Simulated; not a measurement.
**SnS with a defect (Se on an S site): a single-point run**

The task is a single point on SnS with a defect (Se on an S site) that gives the gradients at the nuclei.

Method: DFT, PBE, plane-wave PAW, default files, scalar-relativistic.

### Step 1. The starting structure

Symmetry: Fm-3m, No. 225, cubic system. Conventional cell: a = 17.400 Å, b = 17.400 Å, c = 17.400 Å, α = 90.00°, β = 90.00°, γ = 90.00°. Sn (site symmetry 3m) is surrounded by 6 S at 2.90 Å. Around Sn (site symmetry 4mm) lie 5 S at 2.90 Å and 1 Se at 2.90 Å. Around Sn (site symmetry mm2) lie 6 S at 2.90 Å. Sn (site symmetry m-3m) is surrounded by 6 S at 2.90 Å. Se (site symmetry m-3m) is surrounded by 6 Sn at 2.90 Å. S (site symmetry mm2) has 6 Sn at 2.90 Å as nearest neighbours. S (site symmetry 3m) is surrounded by 6 Sn at 2.90 Å. S (site symmetry 4mm) has 6 Sn at 2.90 Å as nearest neighbours.

Structure file:

```cif
data_structure
_symmetry_space_group_name_H-M 'P 1'
_symmetry_Int_Tables_number 1
_cell_length_a 12.3037
_cell_length_b 12.3037
_cell_length_c 12.3037
_cell_angle_alpha 60.000
_cell_angle_beta 60.000
_cell_angle_gamma 60.000
_cell_volume 1317.01
loop_
_atom_site_label
_atom_site_type_symbol
_atom_site_fract_x
_atom_site_fract_y
_atom_site_fract_z
_atom_site_occupancy
Sn1 Sn 0.16667 0.16667 0.16667 1
Sn2 Sn 0.16667 0.16667 0.50000 1
Sn3 Sn 0.16667 0.16667 0.83333 1
Sn4 Sn 0.16667 0.50000 0.16667 1
Sn5 Sn 0.16667 0.50000 0.50000 1
Sn6 Sn 0.16667 0.50000 0.83333 1
Sn7 Sn 0.16667 0.83333 0.16667 1
Sn8 Sn 0.16667 0.83333 0.50000 1
Sn9 Sn 0.16667 0.83333 0.83333 1
Sn10 Sn 0.50000 0.16667 0.16667 1
Sn11 Sn 0.50000 0.16667 0.50000 1
Sn12 Sn 0.50000 0.16667 0.83333 1
Sn13 Sn 0.50000 0.50000 0.16667 1
Sn14 Sn 0.50000 0.50000 0.50000 1
Sn15 Sn 0.50000 0.50000 0.83333 1
Sn16 Sn 0.50000 0.83333 0.16667 1
Sn17 Sn 0.50000 0.83333 0.50000 1
Sn18 Sn 0.50000 0.83333 0.83333 1
Sn19 Sn 0.83333 0.16667 0.16667 1
Sn20 Sn 0.83333 0.16667 0.50000 1
Sn21 Sn 0.83333 0.16667 0.83333 1
Sn22 Sn 0.83333 0.50000 0.16667 1
Sn23 Sn 0.83333 0.50000 0.50000 1
Sn24 Sn 0.83333 0.50000 0.83333 1
Sn25 Sn 0.83333 0.83333 0.16667 1
Sn26 Sn 0.83333 0.83333 0.50000 1
Sn27 Sn 0.83333 0.83333 0.83333 1
Se1 Se 0.00000 0.00000 0.00000 1
S1 S 0.00000 0.00000 0.33333 1
S2 S 0.00000 0.00000 0.66667 1
S3 S 0.00000 0.33333 0.00000 1
S4 S 0.00000 0.33333 0.33333 1
S5 S 0.00000 0.33333 0.66667 1
S6 S 0.00000 0.66667 0.00000 1
S7 S 0.00000 0.66667 0.33333 1
S8 S 0.00000 0.66667 0.66667 1
S9 S 0.33333 0.00000 0.00000 1
S10 S 0.33333 0.00000 0.33333 1
S11 S 0.33333 0.00000 0.66667 1
S12 S 0.33333 0.33333 0.00000 1
S13 S 0.33333 0.33333 0.33333 1
S14 S 0.33333 0.33333 0.66667 1
S15 S 0.33333 0.66667 0.00000 1
S16 S 0.33333 0.66667 0.33333 1
S17 S 0.33333 0.66667 0.66667 1
S18 S 0.66667 0.00000 0.00000 1
S19 S 0.66667 0.00000 0.33333 1
S20 S 0.66667 0.00000 0.66667 1
S21 S 0.66667 0.33333 0.00000 1
S22 S 0.66667 0.33333 0.33333 1
S23 S 0.66667 0.33333 0.66667 1
S24 S 0.66667 0.66667 0.00000 1
S25 S 0.66667 0.66667 0.33333 1
S26 S 0.66667 0.66667 0.66667 1
```

### Step 2. Running it

Input file input.yaml:

```yaml
crystal:
  lattice:
    - [0.0, 8.7, 8.7]
    - [8.7, 0.0, 8.7]
    - [8.7, 8.7, 0.0]
  atoms:
    - { symbol: Sn, position: [0.1666666667, 0.1666666667, 0.1666666667] }
    - { symbol: Sn, position: [0.1666666667, 0.1666666667, 0.5] }
    - { symbol: Sn, position: [0.1666666667, 0.1666666667, 0.8333333333] }
    - { symbol: Sn, position: [0.1666666667, 0.5, 0.1666666667] }
    - { symbol: Sn, position: [0.1666666667, 0.5, 0.5] }
    - { symbol: Sn, position: [0.1666666667, 0.5, 0.8333333333] }
    - { symbol: Sn, position: [0.1666666667, 0.8333333333, 0.1666666667] }
    - { symbol: Sn, position: [0.1666666667, 0.8333333333, 0.5] }
    - { symbol: Sn, position: [0.1666666667, 0.8333333333, 0.8333333333] }
    - { symbol: Sn, position: [0.5, 0.1666666667, 0.1666666667] }
    - { symbol: Sn, position: [0.5, 0.1666666667, 0.5] }
    - { symbol: Sn, position: [0.5, 0.1666666667, 0.8333333333] }
    - { symbol: Sn, position: [0.5, 0.5, 0.1666666667] }
    - { symbol: Sn, position: [0.5, 0.5, 0.5] }
    - { symbol: Sn, position: [0.5, 0.5, 0.8333333333] }
    - { symbol: Sn, position: [0.5, 0.8333333333, 0.1666666667] }
    - { symbol: Sn, position: [0.5, 0.8333333333, 0.5] }
    - { symbol: Sn, position: [0.5, 0.8333333333, 0.8333333333] }
    - { symbol: Sn, position: [0.8333333333, 0.1666666667, 0.1666666667] }
    - { symbol: Sn, position: [0.8333333333, 0.1666666667, 0.5] }
    - { symbol: Sn, position: [0.8333333333, 0.1666666667, 0.8333333333] }
    - { symbol: Sn, position: [0.8333333333, 0.5, 0.1666666667] }
    - { symbol: Sn, position: [0.8333333333, 0.5, 0.5] }
    - { symbol: Sn, position: [0.8333333333, 0.5, 0.8333333333] }
    - { symbol: Sn, position: [0.8333333333, 0.8333333333, 0.1666666667] }
    - { symbol: Sn, position: [0.8333333333, 0.8333333333, 0.5] }
    - { symbol: Sn, position: [0.8333333333, 0.8333333333, 0.8333333333] }
    - { symbol: Se, position: [0.0, 0.0, 0.0] }
    - { symbol: S, position: [0.0, 0.0, 0.3333333333] }
    - { symbol: S, position: [0.0, 0.0, 0.6666666667] }
    - { symbol: S, position: [0.0, 0.3333333333, 0.0] }
    - { symbol: S, position: [0.0, 0.3333333333, 0.3333333333] }
    - { symbol: S, position: [0.0, 0.3333333333, 0.6666666667] }
    - { symbol: S, position: [0.0, 0.6666666667, 0.0] }
    - { symbol: S, position: [0.0, 0.6666666667, 0.3333333333] }
    - { symbol: S, position: [0.0, 0.6666666667, 0.6666666667] }
    - { symbol: S, position: [0.3333333333, 0.0, 0.0] }
    - { symbol: S, position: [0.3333333333, 0.0, 0.3333333333] }
    - { symbol: S, position: [0.3333333333, 0.0, 0.6666666667] }
    - { symbol: S, position: [0.3333333333, 0.3333333333, 0.0] }
    - { symbol: S, position: [0.3333333333, 0.3333333333, 0.3333333333] }
    - { symbol: S, position: [0.3333333333, 0.3333333333, 0.6666666667] }
    - { symbol: S, position: [0.3333333333, 0.6666666667, 0.0] }
    - { symbol: S, position: [0.3333333333, 0.6666666667, 0.3333333333] }
    - { symbol: S, position: [0.3333333333, 0.6666666667, 0.6666666667] }
    - { symbol: S, position: [0.6666666667, 0.0, 0.0] }
    - { symbol: S, position: [0.6666666667, 0.0, 0.3333333333] }
    - { symbol: S, position: [0.6666666667, 0.0, 0.6666666667] }
    - { symbol: S, position: [0.6666666667, 0.3333333333, 0.0] }
    - { symbol: S, position: [0.6666666667, 0.3333333333, 0.3333333333] }
    - { symbol: S, position: [0.6666666667, 0.3333333333, 0.6666666667] }
    - { symbol: S, position: [0.6666666667, 0.6666666667, 0.0] }
    - { symbol: S, position: [0.6666666667, 0.6666666667, 0.3333333333] }
    - { symbol: S, position: [0.6666666667, 0.6666666667, 0.6666666667] }
kpoints:
  mp_grid: { grid: [2, 2, 2] }
scf:
  occupations: { method: fermi_dirac, width: 0.01 }
  mixing: { algorithm: anderson, beta: 0.005, ndim: 1 }
  max_iter: 50
hamiltonian:
  xc: pbe
  pseudopotentials: { kind: paw }
output:
  forces: true
  stress: true
  populations: true
  efg:
    quadrupole_moments_barn: { Sn: -0.132, S: -0.0694 }
    contact_densities: true
```

Command:

```bash
> dft run input.yaml --threads 4 --pin off --max-ram 8192MiB --backend cpu --events-out ev --progress --plain --runs-dir out
```

The program printed:

```text
Warning: RAYON_NUM_THREADS=4 ignored (pool sized by the plan → 4); use --threads N
Sn: output.efg is read without spin–orbit coupling, which moves field gradients at and beside such atoms by some per cent and up to a factor of two; PAW files take it under magnetization.noncollinear and magnetization.spin_orbit
Engine: dft, x86_64-unknown-linux-gnu
Pseudopotentials: kind: paw
Pseudopotential: Sn, paw, valence charge 14, recommended cutoff 420 eV (normal), Sn.paw
Pseudopotential: Se, paw, valence charge 16, recommended cutoff 420 eV (normal), Se.paw
Pseudopotential: S, paw, valence charge 6, recommended cutoff 420 eV (normal), S.paw
Functional definition: PBE
  parameter kappa = 0.804
  parameter beta = 0.06672455060314922
  exchange = pbe_x(kappa = kappa, mu = beta*pi^2/3)
  correlation = pbe_c(beta = beta)
Crystal: 54 atoms, lattice volume = 1317.006 Å³
Basis set: ecut = 420 eV, 25821 PW (Γ), exchange–correlation on 180×180×180 points (8 copies of the dense FFT grid, shifted against one another)
Bands: 330, of which v1, the nominal top of the filled ones, is band 275 counted from 1 (274 counted from 0)
Symmetry: 48 space group operations
Space group: Fm-3m (ITA 225), of the structure as read, at distance tolerance 1.1e-4 Å
k-points: 3 of 8
Non-local potential: Sn, projectors of the file, l = 0: 2, l = 1: 2, l = 2: 2, l = 3: 2
Non-local potential: Se, projectors of the file, l = 0: 2, l = 1: 2, l = 2: 3, l = 3: 1
Non-local potential: S, projectors of the file, l = 0: 2, l = 1: 2, l = 2: 2
PAW form: soft (Blöchl's): semilocal exchange-correlation on the pseudo side does not see the compensation charge
PAW one-centre angular grid: Sn, 590 points (default); XC on 64 Gauss nodes
PAW one-centre angular grid: Se, 590 points (default); XC on 64 Gauss nodes
PAW one-centre angular grid: S, 110 points (default); XC on 64 Gauss nodes
Initial density: superposition of atomic densities (neutral atoms: chi_scale 0, normalization atom), corrected by the library's trained network
Initial wavefunctions: pseudopotential atomic-orbital guess
Functional: x = pbe(κ = 0.804, μ = 0.2195149727645171), c = pbe(β = 0.06672455060314922)
SCF iter   1: F=—  HF=-191598.958190 eV  |F-HF|=—  |Δ(HF+E_count)|=         —  Δρ=8.51e-4  dr2=9.96e-3  ethr=1.77e-3  ⟨swp⟩=6.3  Hψ=3846  notcnv=0  defer=7
preconditioner: auto → Resta (q_TF=auto, 2.359 Å⁻¹)  ε∞=3.2  [insulator: Δε(μ)=0.650 eV  Ē_g=16.178 eV  σ=0.010 eV  W_gap=1.00  n_scr=282 (ndim 1)  ℏωp=23.8 eV  f_vac=0.000  D(μ)=0.00/eV (n_scr^D=0)  ε∞_Penn≈3.2]
SCF iter   2: F=—  HF=-191598.935976 eV  |F-HF|=—  |Δ(HF+E_count)|=   2.22e-2  Δρ=8.04e-4  dr2=1.02e-2  ethr=1.81e-6  ⟨swp⟩=2.3  Hψ=2004  notcnv=0  defer=112
SCF iter   3: F=—  HF=-191598.935965 eV  |F-HF|=—  |Δ(HF+E_count)|=   1.15e-5  Δρ=7.98e-4  dr2=1.00e-2  ethr=1.81e-6  ⟨swp⟩=1.0  Hψ=852  notcnv=0  defer=112
SCF iter   4: F=—  HF=-191598.936002 eV  |F-HF|=—  |Δ(HF+E_count)|=   3.74e-5  Δρ=7.93e-4  dr2=9.90e-3  ethr=1.81e-6  ⟨swp⟩=1.0  Hψ=852  notcnv=0  defer=112
SCF iter   5: F=—  HF=-191598.935971 eV  |F-HF|=—  |Δ(HF+E_count)|=   3.14e-5  Δρ=7.88e-4  dr2=9.75e-3  ethr=1.80e-6  ⟨swp⟩=1.0  Hψ=852  notcnv=0  defer=112
SCF iter   6: F=—  HF=-191598.935958 eV  |F-HF|=—  |Δ(HF+E_count)|=   1.27e-5  Δρ=7.83e-4  dr2=9.60e-3  ethr=1.77e-6  ⟨swp⟩=1.0  Hψ=852  notcnv=0  defer=112
SCF iter   7: F=—  HF=-191598.935950 eV  |F-HF|=—  |Δ(HF+E_count)|=   8.49e-6  Δρ=7.78e-4  dr2=9.45e-3  ethr=1.75e-6  ⟨swp⟩=1.0  Hψ=852  notcnv=0  defer=112
SCF iter   8: F=—  HF=-191598.935931 eV  |F-HF|=—  |Δ(HF+E_count)|=   1.87e-5  Δρ=7.73e-4  dr2=9.31e-3  ethr=1.72e-6  ⟨swp⟩=1.0  Hψ=852  notcnv=0  defer=112
SCF iter   9: F=—  HF=-191598.935916 eV  |F-HF|=—  |Δ(HF+E_count)|=   1.46e-5  Δρ=7.68e-4  dr2=9.17e-3  ethr=1.69e-6  ⟨swp⟩=1.0  Hψ=852  notcnv=0  defer=112
SCF iter  10: F=—  HF=-191598.935919 eV  |F-HF|=—  |Δ(HF+E_count)|=   3.10e-6  Δρ=7.63e-4  dr2=9.03e-3  ethr=1.67e-6  ⟨swp⟩=1.0  Hψ=852  notcnv=0  defer=112
[... 30 lines left out ...]
SCF iter  41: F=—  HF=-191598.935587 eV  |F-HF|=—  |Δ(HF+E_count)|=   1.59e-5  Δρ=6.25e-4  dr2=5.69e-3  ethr=1.05e-6  ⟨swp⟩=1.0  Hψ=852  notcnv=0  defer=112
SCF iter  42: F=—  HF=-191598.935584 eV  |F-HF|=—  |Δ(HF+E_count)|=   2.41e-6  Δρ=6.21e-4  dr2=5.61e-3  ethr=1.04e-6  ⟨swp⟩=1.0  Hψ=852  notcnv=0  defer=112
SCF iter  43: F=—  HF=-191598.935576 eV  |F-HF|=—  |Δ(HF+E_count)|=   8.39e-6  Δρ=6.17e-4  dr2=5.53e-3  ethr=1.02e-6  ⟨swp⟩=1.0  Hψ=852  notcnv=0  defer=112
SCF iter  44: F=—  HF=-191598.935561 eV  |F-HF|=—  |Δ(HF+E_count)|=   1.53e-5  Δρ=6.13e-4  dr2=5.45e-3  ethr=1.01e-6  ⟨swp⟩=1.0  Hψ=852  notcnv=0  defer=112
SCF iter  45: F=—  HF=-191598.935565 eV  |F-HF|=—  |Δ(HF+E_count)|=   4.74e-6  Δρ=6.10e-4  dr2=5.37e-3  ethr=9.91e-7  ⟨swp⟩=1.0  Hψ=852  notcnv=0  defer=112
SCF iter  46: F=—  HF=-191598.935563 eV  |F-HF|=—  |Δ(HF+E_count)|=   2.38e-6  Δρ=6.06e-4  dr2=5.29e-3  ethr=9.76e-7  ⟨swp⟩=1.0  Hψ=852  notcnv=0  defer=112
SCF iter  47: F=—  HF=-191598.935497 eV  |F-HF|=—  |Δ(HF+E_count)|=   6.60e-5  Δρ=6.02e-4  dr2=5.21e-3  ethr=9.62e-7  ⟨swp⟩=1.0  Hψ=852  notcnv=0  defer=112
SCF iter  48: F=—  HF=-191598.936075 eV  |F-HF|=—  |Δ(HF+E_count)|=   5.78e-4  Δρ=5.98e-4  dr2=5.14e-3  ethr=9.48e-7  ⟨swp⟩=8.0  Hψ=3389  notcnv=0
SCF iter  49: F=—  HF=-191598.936072 eV  |F-HF|=—  |Δ(HF+E_count)|=   2.90e-6  Δρ=5.95e-4  dr2=5.06e-3  ethr=9.34e-7  ⟨swp⟩=1.0  Hψ=1854  notcnv=0
SCF iter  50: F=—  HF=-191598.936290 eV  |F-HF|=—  |Δ(HF+E_count)|=   2.18e-4  Δρ=5.91e-4  dr2=5.00e-3  ethr=9.21e-7  ⟨swp⟩=1.0  Hψ=1854  notcnv=0
Error: did not converge after 50 iterations: dr2 = 5.00e-3 (threshold 1.00e-7), under the density mixer `anderson`; raise `scf.max_iter`, which need not help a stalled SCF, or adjust the mixing (`scf.mixing`) or, under a smearing, its width (`scf.occupations.width`, in either direction: another width is another result); this SCF holds its density and magnetisation to the symmetry operations that it keeps, and cannot end on a state that breaks one of them: if the state sought breaks one, re-run with `crystal.symmetry.detect: false`, without `crystal.symmetry.time_reversal: true`, on a non-collinear deck whose state breaks time reversal, with `crystal.symmetry.time_reversal: false` beside it (there exact exchange or a DFT+U term alone can polarise the run; a magnetic state wants starting moments), where the deck allows it (that run may end on another state, and need not converge either); this run sums exchange and correlation on more points than the dense box has (`basis.xc_grid`), where a deck that converges on the dense box may not converge: try another level (where the key is left out runs that use forces, runs that use the stress, dielectric runs by a finite field, finite-displacement phonons, runs of phonons.displacement_patterns under a GGA or a meta-GGA, phonons by method: dfpt, dielectric runs by the response, runs on support functions, runs on PAW files under a meta-GGA or a hybrid on one, runs at kind: all_electron or under a hybrid on a GGA, runs under a text's formulas of a gradient, and runs on PAW files that evaluate rPW86 or Becke's exchange or LYP's correlation can take a finer level, which can go by the root key accuracy; a number is taken as typed), or, where it is served, `1`, the dense box, on which forces and the stress change with where the atoms sit on the grid; a lower level also moves a field's Born charges, by the response (dielectric, § Limitations, in the input reference) or by a finite field; under a meta-GGA, try another mixer (`scf.mixing.algorithm: broyden`); mind that the stability of the state on which such a run converges can go unchecked at the default of `scf.lower_state_search`; see `basis.xc_grid`, Limitations
```

It took 34 s on 4 threads of Intel Xeon 6975P-C (Granite Rapids), shared host; peak memory 6 GiB.

Residual by cycle. The quantity is the density residual dr2, in eV.

| cycle | residual |
| --- | --- |
| 1 | 0.00996 |
| 5 | 0.00975 |
| 10 | 0.00903 |
| 14 | 0.00851 |
| 19 | 0.00789 |
| 23 | 0.00743 |
| 28 | 0.0069 |
| 32 | 0.0065 |
| 37 | 0.00604 |
| 41 | 0.00569 |
| 46 | 0.00529 |
| 50 | 0.005 |

### Step 3. What went wrong

No self-consistency after 50 cycles. The density residual dr2 creeps down, from 0.00996 to 0.005 eV (threshold 1.0e-7), too slowly to finish within the cap. At the rate of its last cycles it would need about 740 more. Nothing that it prints is a result.

Look at the input: scf.mixing.algorithm is anderson; scf.mixing.beta is 0.005; scf.mixing.ndim is 1. The mixer is far too timid: each cycle changes next to nothing. Several mixing settings were changed at once, so this run can't tell how much each is to blame.

What to do: delete scf.mixing.algorithm, scf.mixing.beta and scf.mixing.ndim (the default then holds).

### Step 4. Second try

Other changes include scf.max_iter, output requests.

input.yaml, as its differences from that of step 2:

```diff
@@ -64,4 +64,2 @@
   occupations: { method: fermi_dirac, width: 0.01 }
-  mixing: { algorithm: anderson, beta: 0.005, ndim: 1 }
-  max_iter: 50
 hamiltonian:
@@ -76 +74,5 @@
     contact_densities: true
+  write_density: true
+  write_potential: true
+  elf: true
+  volumetric_format: npy
```

Command:

```bash
> dft run input.yaml --threads 4 --pin off --max-ram 8192MiB --backend cpu --events-out ev --progress --plain --runs-dir out
```

From the output:

```text
[...]
Basis set: ecut = 420 eV, 25821 PW (Γ), exchange–correlation on 180×180×180 points (8 copies of the dense FFT grid, shifted against one another)
[...]
k-points: 3 of 8
[...]
SCF iter   1: F=—  HF=-191598.958190 eV  |F-HF|=—  |Δ(HF+E_count)|=         —  Δρ=8.51e-4  dr2=9.96e-3  ethr=1.77e-3  ⟨swp⟩=6.3  Hψ=3846  notcnv=0  defer=7
preconditioner: auto → Resta (q_TF=auto, 2.359 Å⁻¹)  ε∞=3.2  [insulator: Δε(μ)=0.650 eV  Ē_g=16.178 eV  σ=0.010 eV  W_gap=1.00  n_scr=282 (ndim 8)  ℏωp=23.8 eV  f_vac=0.000  D(μ)=0.00/eV (n_scr^D=0)  ε∞_Penn≈3.2]
SCF iter   2: F=—  HF=-191598.936004 eV  |F-HF|=—  |Δ(HF+E_count)|=   2.22e-2  Δρ=3.34e-4  dr2=1.38e-3  ethr=1.81e-6  ⟨swp⟩=2.7  Hψ=2018  notcnv=0  defer=138
[...]
SCF iter   6: F=—  HF=-191598.937331 eV  |F-HF|=—  |Δ(HF+E_count)|=   2.63e-6  Δρ=4.91e-6  dr2=4.01e-7  ethr=4.53e-9  ⟨swp⟩=2.0  Hψ=1677  notcnv=0  defer=138
SCF iter   7: F=-191598.937331 eV  HF=-191598.937331 eV  |F-HF|=1.60e-8  |Δ(HF+E_count)|=   2.16e-7  Δρ=2.30e-6  dr2=7.98e-8  ethr=1.82e-11  ⟨swp⟩=15.7  Hψ=8369  notcnv=0
[...]
SCF converged after 7 iterations
Free energy (F): -191598.937331 eV
[...]
E sigma→0 (E₀):  -191598.937331 eV
Fermi energy:    9.071140 eV
[...]
  P = ⅓ Tr σ = 1.1953 GPa (11.953 kbar)
[...]
```

Run time: 25 s. Hardware: 4 threads of Intel Xeon 6975P-C (Granite Rapids), shared host; peak memory 6.1 GiB.

Both runs on one scale. The quantity is the density residual dr2, in eV.

| cycle | first try | second try |
| --- | --- | --- |
| 1 | 0.00996 | 0.00996 |
| 5 | 0.00975 | 2.8e-5 |
| 10 | 0.00903 | - |
| 14 | 0.00851 | - |
| 19 | 0.00789 | - |
| 23 | 0.00743 | - |
| 28 | 0.0069 | - |
| 32 | 0.0065 | - |
| 37 | 0.00604 | - |
| 41 | 0.00569 | - |
| 46 | 0.00529 | - |
| 50 | 0.005 | - |

Site by site (atoms counted from 1):

| site | atoms | distance from the defect (Å) | V_zz (10²¹ V/m²) | η | C_Q (MHz) |
| --- | --- | --- | --- | --- | --- |
| Se | 28 | 0.00 | 0.00 | – | – |
| Sn3 | 3, 7, 9, 19, … | 2.90 | -2.01 | 0.00 | – |
| S29 | 29, 30, 31, 33, … | 4.10 | 0.047 | 0.65 | -0.079 (³³S) |
| Sn1 | 1, 2, 4, 10, … | 5.02 | -0.014 | 0.00 | – |
| S42 | 42, 44, 45, 50, … | 5.80 | 0.025 | 0.00 | -0.041 (³³S) |
| Sn5 | 5, 6, 8, 11, … | 6.48 | 0.036 | 0.25 | – |
| S32 | 32, 36, 38, 40, … | 7.10 | -0.004 | 0.00 | 0.007 (³³S) |
| Sn14 | 14 | 8.70 | 0.00 | – | – |

V_zz is the principal component of the electric field gradient with the largest magnitude, η = (V_xx − V_yy)/V_zz and C_Q = eQV_zz/h. Q values from Pyykkö, Mol. Phys. 116, 1328 (2018). A dash under C_Q marks elements without a common quadrupolar isotope.

### Step 5. Summary of results

```
                           quantity                         value
                          first try  not converged, 50 SCF cycles
                              cause               mixing too weak
                         second try       converged, 7 SCF cycles
energy (zero set by the potentials)               -191598.9373 eV
                           pressure                      1.20 GPa
                    gap on the mesh                       0.64 eV
                      largest force                    0.352 eV/Å
               largest V_zz in size       2.01 × 10²¹ V/m² at Sn3
```

**Reading.** With the input mended the run converges in 7 SCF cycles. The largest force in the second run is 0.352 eV/Å, so the atoms are not at their relaxed places.

These are semilocal Kohn-Sham gaps, which aren't the measured quantity. Such gaps usually fall short of the measured ones.
